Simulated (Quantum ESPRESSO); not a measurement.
# HfS2 (P-3m1) in Quantum ESPRESSO: settings compared, part 2 of 3

Quantum ESPRESSO 7.5. Earlier steps stand in the parts before.

## (3) Phonons, PBE

Input file pw.in:

```
&CONTROL
  calculation = 'scf'
  prefix = 'pwscf'
  outdir = './tmp'
  pseudo_dir = './pseudo'
  tprnfor = .true.
  tstress = .true.
  disk_io = 'low'
/
&SYSTEM
  ibrav = 0
  nat = 3
  ntyp = 2
  ecutwfc = 36
  ecutrho = 216
  nbnd = 19
  occupations = 'smearing'
  smearing = 'fd'
  degauss = 0.00367493
/
&ELECTRONS
  conv_thr = 6d-10
  electron_maxstep = 120
  mixing_beta = 0.5
/
ATOMIC_SPECIES
Hf   178.4900 Hf.GGA_PBE-JTH.UPF
S     32.0600 S.GGA_PBE-JTH.UPF
CELL_PARAMETERS angstrom
   3.6396641800    0.0000000000    0.0000000000
  -1.8198320900    3.1520416411    0.0000000000
   0.0000000000    0.0000000000    6.0555624700
ATOMIC_POSITIONS crystal
Hf     0.0000000000    0.0000000000    0.0000000000
S      0.3333333333    0.6666666667    0.2360479500
S      0.6666666667    0.3333333333    0.7639520500
K_POINTS automatic
6 6 4 0 0 1
```

Input file relax.in:

```
&CONTROL
  calculation = 'vc-relax'
  prefix = 'pwscf'
  outdir = './tmp'
  pseudo_dir = './pseudo'
  tprnfor = .true.
  tstress = .true.
  disk_io = 'low'
  nstep = 40
  forc_conv_thr = 0.0001
  etot_conv_thr = 1d-06
/
&SYSTEM
  ibrav = 0
  nat = 3
  ntyp = 2
  ecutwfc = 36
  ecutrho = 216
  nbnd = 19
  occupations = 'smearing'
  smearing = 'fd'
  degauss = 0.00367493
/
&ELECTRONS
  conv_thr = 6d-10
  electron_maxstep = 120
  mixing_beta = 0.5
/
&IONS
  ion_dynamics = 'bfgs'
/
&CELL
  cell_dynamics = 'bfgs'
  press = 0
  press_conv_thr = 0.2
/
ATOMIC_SPECIES
Hf   178.4900 Hf.GGA_PBE-JTH.UPF
S     32.0600 S.GGA_PBE-JTH.UPF
CELL_PARAMETERS angstrom
   3.6396641800    0.0000000000    0.0000000000
  -1.8198320900    3.1520416411    0.0000000000
   0.0000000000    0.0000000000    6.0555624700
ATOMIC_POSITIONS crystal
Hf     0.0000000000    0.0000000000    0.0000000000
S      0.3333333333    0.6666666667    0.2360479500
S      0.6666666667    0.3333333333    0.7639520500
K_POINTS automatic
6 6 4 0 0 1
```

Input file scf2.in:

```
&CONTROL
  calculation = 'scf'
  prefix = 'pwscf'
  outdir = './tmp'
  pseudo_dir = './pseudo'
  tprnfor = .true.
  tstress = .true.
  disk_io = 'low'
/
&SYSTEM
  ibrav = 0
  nat = 3
  ntyp = 2
  ecutwfc = 36
  ecutrho = 216
  nbnd = 19
  occupations = 'fixed'
/
&ELECTRONS
  conv_thr = 1d-13
  electron_maxstep = 120
  mixing_beta = 0.5
  startingpot = 'file'
  startingwfc = 'file'
/
ATOMIC_SPECIES
Hf   178.4900 Hf.GGA_PBE-JTH.UPF
S     32.0600 S.GGA_PBE-JTH.UPF
CELL_PARAMETERS angstrom
   3.6505044816    0.0000000000    0.0000000000
  -1.8252522408    3.1614296177    0.0000000000
   0.0000000000    0.0000000000    6.5520153804
ATOMIC_POSITIONS crystal
Hf     0.0000000000    0.0000000000    0.0000000000
S      0.3333333333    0.6666666667    0.2199203842
S      0.6666666667    0.3333333333    0.7800796158
K_POINTS automatic
6 6 4 0 0 1
```

Input file ph.in:

```
phonons of HfS2
&INPUTPH
  prefix = 'pwscf'
  outdir = './tmp'
  tr2_ph = 1d-16
  fildyn = 'dyn'
  niter_ph = 60
  alpha_mix(1) = 0.7
  epsil = .true.
/
0.0000000000 0.0000000000 0.0000000000
```

Input file dynmat.in:

```
&INPUT
  fildyn = 'dyn'
  asr = 'crystal'
  lperm = .true.
  filout = 'dynmat.disp'
  fileig = 'dynmat.eig'
/
```

Input file dynmat_lo.in:

```
&INPUT
  fildyn = 'dyn'
  asr = 'crystal'
  filout = 'dynmat_lo.disp'
  fileig = 'dynmat_lo.eig'
  q(1) = 0
  q(2) = 0
  q(3) = 1
/
```

Potentials or basis: JTH 2.0 PBE.

Run with:

```bash
> OMP_NUM_THREADS=1 pw.x -in pw.in > pw.out
> OMP_NUM_THREADS=1 pw.x -in relax.in > relax.out
> OMP_NUM_THREADS=1 pw.x -in scf2.in > scf2.out
> OMP_NUM_THREADS=1 ph.x -in ph.in > ph.out
> OMP_NUM_THREADS=1 dynmat.x -in dynmat.in > dynmat.out
> OMP_NUM_THREADS=1 dynmat.x -in dynmat_lo.in > dynmat_lo.out
```

pw.out:

```text
This program is part of the open-source Quantum ESPRESSO suite
     for quantum simulation of materials; please cite
         "P. Giannozzi et al., J. Phys.:Condens. Matter 21 395502 (2009);
         "P. Giannozzi et al., J. Phys.:Condens. Matter 29 465901 (2017);
         "P. Giannozzi et al., J. Chem. Phys. 152 154105 (2020);
     in publications or presentations arising from this work. More details at

     file Hf.GGA_PBE-JTH.UPF: wavefunction(s)  5S 5P 6P 5D 0D renormalized
     file S.GGA_PBE-JTH.UPF: wavefunction(s)  3S 0S 3P 0P renormalized
     Message from routine setup:
     using ibrav=0 with symmetry is DISCOURAGED, use correct ibrav instead

     G-vector sticks info
     --------------------
     sticks:   dense  smooth     PW     G-vecs:    dense   smooth      PW
     Sum         703     475    151                25103    13657    2311

     Using Slab Decomposition

     bravais-lattice index     =            0
[... 315 lines left out ...]
   -55.0910 -23.7862 -23.6998 -23.6890  -4.7242  -4.5000   2.5898   3.4677
     4.3907   4.7637   5.0459   5.6678   9.0611  10.3438  10.9997  12.4780
    13.8351  14.1615  14.6719

     the Fermi energy is     7.5135 ev

!    total energy              =    -829.15289732 Ry
     total all-electron energy =      -829.152897 Ry
     estimated scf accuracy    <          8.3E-11 Ry
     smearing contrib. (-TS)   =      -0.00000003 Ry
     internal energy E=F+TS    =    -829.15289729 Ry

     The total energy is F=E-TS. E is the sum of the following terms:
     one-electron contribution =     -55.15827061 Ry
     hartree contribution      =      35.20074738 Ry
     xc contribution           =     -38.70607299 Ry
     ewald contribution        =     -93.11674049 Ry
     one-center paw contrib.   =    -677.37256057 Ry

     convergence has been achieved in  10 iterations

     negative rho (up, down):  1.210E-01 0.000E+00

     Forces acting on atoms (cartesian axes, Ry/au):

     atom    1 type  1   force =    -0.00000000    0.00000000    0.00000000
     atom    2 type  2   force =    -0.00000000   -0.00000000    0.00601939
     atom    3 type  2   force =     0.00000000    0.00000000   -0.00601939

     Total force =     0.008513     Total SCF correction =     0.000015

     Computing stress (Cartesian axis) and pressure

     negative rho (up, down):  1.210E-01 0.000E+00
          total   stress  (Ry/bohr**3)                   (kbar)     P=       14.86
   0.00008389   0.00000000   0.00000000           12.34        0.00        0.00
   0.00000000   0.00008389   0.00000000            0.00       12.34        0.00
   0.00000000   0.00000000   0.00013529            0.00        0.00       19.90

=------------------------------------------------------------------------------=
   JOB DONE.
=------------------------------------------------------------------------------=
```

relax.out:

```text
This program is part of the open-source Quantum ESPRESSO suite
     for quantum simulation of materials; please cite
         "P. Giannozzi et al., J. Phys.:Condens. Matter 21 395502 (2009);
         "P. Giannozzi et al., J. Phys.:Condens. Matter 29 465901 (2017);
         "P. Giannozzi et al., J. Chem. Phys. 152 154105 (2020);
[... 650 lines left out ...]
   0.00000000   0.00000161   0.00000000            0.00        0.24        0.00
  -0.00000000  -0.00000000   0.00001208           -0.00       -0.00        1.78

=------------------------------------------------------------------------------=
   JOB DONE.
=------------------------------------------------------------------------------=
```

Hardware: 1 thread of Arm Neoverse V1, shared host.

What came out:

```
Free energy                                             : -11281.2227 eV
Relaxed volume                                          : 25.21 Å³/atom
Relaxed cell                                            : a = 3.651 Å, b = 3.651 Å, c = 6.552 Å, α = 90.00°, β = 90.00°, γ = 120.00°
Space group after relaxing (to 0.05 Å)                  : P-3m1 (No. 164)
Pressure after relaxing                                 : 0.1 GPa
Largest force after relaxing                            : 0.004 eV/Å
Electronic dielectric tensor (diagonal)                 : 10.35, 10.35, 3.61
Born charges (mean of the diagonal)                     : Hf +5.28; S -2.76 e
Highest phonon frequency at Γ, LO-TO splitting left out : 316 cm⁻¹
Static dielectric tensor (diagonal)                     : 49.63, 49.63, 3.94
```

Forces in eV/Å, atoms in the order of the input:
```
Hf   0.000  0.000  0.000
S    0.000  0.000 -0.004
S    0.000  0.000  0.004
```

Step by step:
```csv
step,energy change (eV),largest force (eV/Å),pressure (GPa),volume (Å³)
1,0.0000,0.1548,1.49,69.47
2,-0.0042,0.0198,0.61,70.00
3,-0.0054,0.0650,0.06,70.39
4,-0.0059,0.0858,-0.07,70.55
5,-0.0067,0.1017,-0.16,70.76
6,-0.0080,0.1138,-0.23,71.05
7,-0.0098,0.1206,-0.26,71.48
8,-0.0122,0.1178,-0.24,72.11
9,-0.0149,0.0969,-0.14,73.07
10,-0.0169,0.0447,0.09,74.57
11,-0.0173,0.0235,0.14,75.13
12,-0.0176,0.0036,0.11,75.70
13,-0.0177,0.0015,0.04,75.81
14,-0.0177,0.0042,-0.03,75.72
15,-0.0177,0.0040,-0.02,75.65
16,-0.0177,0.0019,-0.01,75.62
```

Final structure:
```
Hf S
1.0
     3.65050    0.00000    0.00000
    -1.82525    3.16143    0.00000
     0.00000    0.00000    6.55202
Hf S
1 2
Direct
  0.00000 0.00000 0.00000
  0.33333 0.66667 0.21992
  0.66667 0.33333 0.78008
```

Levels at points of the mesh, in eV from the valence-band top:
| k point | band 9 | band 10 | band 11 | band 12 | band 13 | band 14 | band 15 | band 16 |
| --- | --- | --- | --- | --- | --- | --- | --- | --- |
| (0.00, 0.00, 0.12) | -2.61 | -0.47 | 0.00 | 0.00 | 2.09 | 2.09 | 2.78 | 5.48 |

Phonon frequencies in cm⁻¹ (negative: imaginary):
| q point | frequencies |
| --- | --- |
| (0.000, 0.000, 0.000) | -19 3 3 137 137 251 251 302 316 |

Electronic dielectric tensor:
```
10.35  0.00  0.00
 0.00 10.35  0.00
 0.00  0.00  3.61
```

Born effective charge tensors (e):
atom 1, Hf
```
7.19 0.00 0.00
0.00 7.19 0.00
0.00 0.00 1.47
```
atom 2, S
```
-3.77  0.00  0.00
 0.00 -3.77  0.00
 0.00  0.00 -0.74
```
atom 3, S
```
-3.77  0.00  0.00
 0.00 -3.77  0.00
 0.00  0.00 -0.74
```

Optical modes at Γ, degenerate ones joined, polar ones without the macroscopic field:
| cm⁻¹ | components | symmetry | active in | IR intensity, summed ((D/Å)²/amu) |
| --- | --- | --- | --- | --- |
| 137 | 2 | Eu | IR | 52.19 |
| 251 | 2 | Eg | Raman | 0.00 |
| 301 | 1 | A2u | IR | 1.05 |
| 316 | 1 | A1g | Raman | 0.00 |

Zone-centre frequencies without and with the macroscopic field along z (cm⁻¹):
|  | optical modes in rising order |
| --- | --- |
| without | 137 137 251 251 301 316 |
| with the field | 137 137 251 251 314 316 |

Static dielectric tensor, electrons and zone-centre modes:
```
49.63  0.00  0.00
 0.00 49.63  0.00
 0.00  0.00  3.94
```

Caveat: the mesh is thin for the dielectric tensor, Born charges and intensities, which usually come out too large; the cutoff is low for these files, which shifts pressure and relaxed volume; the layers were relaxed without a dispersion term, so their spacing and the soft interlayer modes are unreliable; the Born charges break their sum rule by 0.23 e, a sign of too thin a mesh; this functional lacks dispersion, which binds the layers, so the pressure and a relaxed spacing across them are unreliable. Spin-orbit coupling is left out, which matters for the levels of Hf.

(Continued in part 3 of 3.)
